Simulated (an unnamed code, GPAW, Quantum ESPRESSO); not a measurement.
# Fe: 3 runs at one level of theory

```xyz
2
Lattice="2.4154 0.0000 0.0000 1.2013 2.3587 0.0000 0.0073 -0.0002 4.2731" Properties=species:S:1:pos:R:3 pbc="T T T"
Fe    0.6059    0.5637    1.0886
Fe    3.0522    1.8970    3.2007
```

This isn't the form of Fe at room conditions, which is bcc.

Atoms were shifted at random by some hundredths of an Å from the given cell, which wasn't relaxed again for these runs.

Alike in all runs: task single point; functional PBEsol; k mesh 12 × 11 × 6; occupations fermi-dirac, width 0.05 eV; collinear spin, ferromagnetic start; no spin-orbit coupling. Pressure is positive in compression and, in plane waves, holds the error of the finite cutoff.

```csv
program and potentials,plane-wave cutoff (eV),notes,pressure (GPa),net moment per atom (μB),largest force (eV/Å),energy over the undisturbed cell (meV/atom)
"Quantum ESPRESSO, GBRV 1.5 PBEsol",762,16 valence electrons an atom on average,-10.38,2.57,0.222,0.10
"unnamed code, all-electron LAPW, scalar-relativistic",-,-,-11.80,2.51,0.223,0.94
"GPAW, PAW data sets generated for this functional",600,8 valence electrons an atom on average,-9.86,2.50,0.232,0.70
```

Force on atom 1 (Fe), eV/Å:

```
                           program and potentials       x      y       z
                Quantum ESPRESSO, GBRV 1.5 PBEsol  -0.055  0.039  -0.212
  unnamed, all-electron LAPW, scalar-relativistic  -0.057  0.062  -0.207
GPAW, PAW data sets generated for this functional  -0.056  0.053  -0.219
```

The pressure spans -11.80 (unnamed code, all-electron LAPW, scalar-relativistic) to -9.86 GPa (GPAW, PAW data sets generated for this functional), with all-electron results at -11.80. The net moment per atom spans 2.50 (GPAW, PAW data sets generated for this functional) to 2.57 μB (Quantum ESPRESSO, GBRV 1.5 PBEsol), with all-electron results at 2.51. The cell lies far from this level's equilibrium. The state is the one that the start led to, which needn't be the lowest.

The functional is the same throughout but for its coding, so the spread measures potentials, basis and numerics; runs on potential files found faulty are left out.

Wall time with 2 atoms in the input: PBEsol single point in the unnamed code, 84 s on 2 threads, on Arm Neoverse V2. The hosts were shared, and the unnamed code was a development build. The version of Quantum ESPRESSO was 7.5.
